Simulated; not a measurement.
## La₂S₃ (Pnma): the band gap by level of theory

All numbers come from an electronic-structure code. Non-magnetic throughout; all numbers are computed.

La₂S₃ (Pnma) from a database of computed structures, relaxed with r2SCAN. Space group Pnma (No. 62), orthorhombic; conventional cell a = 7.630 Å, b = 4.163 Å, c = 15.915 Å, 25.28 Å³ an atom. Around La lie 8 S at 2.88–3.18 Å; around La lie 7 S at 2.89–3.09 Å; around S lie 5 La at 2.92–3.02 Å; around S lie 5 La at 2.88–3.06 Å; around S lie 5 La at 2.89–3.18 Å.

```yaml
crystal:
  lattice:
    - [7.62993, 0.00000, 0.00000]
    - [0.00000, 4.16309, 0.00000]
    - [0.00000, 0.00000, 15.91502]
  atoms:
    - { symbol: La, position: [0.14592, 0.25000, 0.79528] }
    - { symbol: La, position: [0.85408, 0.75000, 0.20472] }
    - { symbol: La, position: [0.64592, 0.25000, 0.70472] }
    - { symbol: La, position: [0.35408, 0.75000, 0.29528] }
    - { symbol: La, position: [0.76425, 0.25000, 0.45592] }
    - { symbol: La, position: [0.23575, 0.75000, 0.54408] }
    - { symbol: La, position: [0.26425, 0.25000, 0.04408] }
    - { symbol: La, position: [0.73575, 0.75000, 0.95592] }
    - { symbol: S, position: [0.37149, 0.25000, 0.43287] }
    - { symbol: S, position: [0.62851, 0.75000, 0.56713] }
    - { symbol: S, position: [0.87149, 0.25000, 0.06713] }
    - { symbol: S, position: [0.12851, 0.75000, 0.93287] }
    - { symbol: S, position: [0.14629, 0.25000, 0.21961] }
    - { symbol: S, position: [0.85371, 0.75000, 0.78039] }
    - { symbol: S, position: [0.64629, 0.25000, 0.28039] }
    - { symbol: S, position: [0.35371, 0.75000, 0.71961] }
    - { symbol: S, position: [0.48833, 0.75000, 0.10939] }
    - { symbol: S, position: [0.51167, 0.25000, 0.89061] }
    - { symbol: S, position: [0.98833, 0.75000, 0.39061] }
    - { symbol: S, position: [0.01167, 0.25000, 0.60939] }
```

Relaxed lattice by functional, symmetry kept:
```csv
functional,k mesh,a (Å),b (Å),c (Å),volume (Å³/atom)
PBE,4×6×2,7.623,4.163,15.896,25.22
r2SCAN,4×6×2,7.630,4.163,15.915,25.28
```

Gaps on the r2SCAN cell, each the least over its mesh and the special points:
```tsv
level	k mesh	gap (eV)	kind	edges	least direct gap (eV)
PBE	4×6×2	1.04	direct	Γ	1.04
PBE+SOC	4×6×2	1.00	direct	Γ	1.00
r2SCAN	4×6×2	1.35	direct	Γ	1.35
HSE06	2×4×2	1.76	direct	Γ	1.76
PBE0	2×4×2	2.45	direct	Γ	2.45
```
PBE, PBE+SOC: smearing of 0.02 eV; the others have fixed occupations.
Wave cutoffs: 420 eV, 500 eV (r2SCAN).

With HSE06 the gap is 1.76 eV and direct, at Γ. Spin-orbit coupling changes the PBE gap by -0.04 eV, to 1.00 eV.

r2SCAN covers 42 % of the step from PBE to HSE06. For gaps to 0.1 eV, spin-orbit coupling (up to 0.04 eV here) can be left out. All these functionals give a gap of the same kind, direct.

r2SCAN (ground state on 4×6×2): ε∞: 6.73, 6.84 and 6.95 along x, y and z. Born charges, averaged over directions: La +4.03 to +4.23, S -2.77 to -2.74 e. The program notes that the ground state's band table doesn't vouch for all the bands that the response reads.

Only the levels marked +SOC include spin-orbit coupling.

The meshes of the hybrids are coarse, so their gaps aren't converged to the digits shown.

Run times: 8 timed runs behind this (inputs of 20 atoms) took 11 s to 4.7 min of wall time each (median 29 s), on one NVIDIA H100 GPU, with 2 threads of AMD EPYC 7R13 (Zen 3). Among them: PBE relaxation, 11 s; PBE band structure, 12 s; r2SCAN single point, 15 s; r2SCAN relaxation, 19 s; PBE0 single point, 3.9 min; HSE06 single point, 3.9 min. Each time covers all that its run computed. The hosts were shared, and the program was a development build.
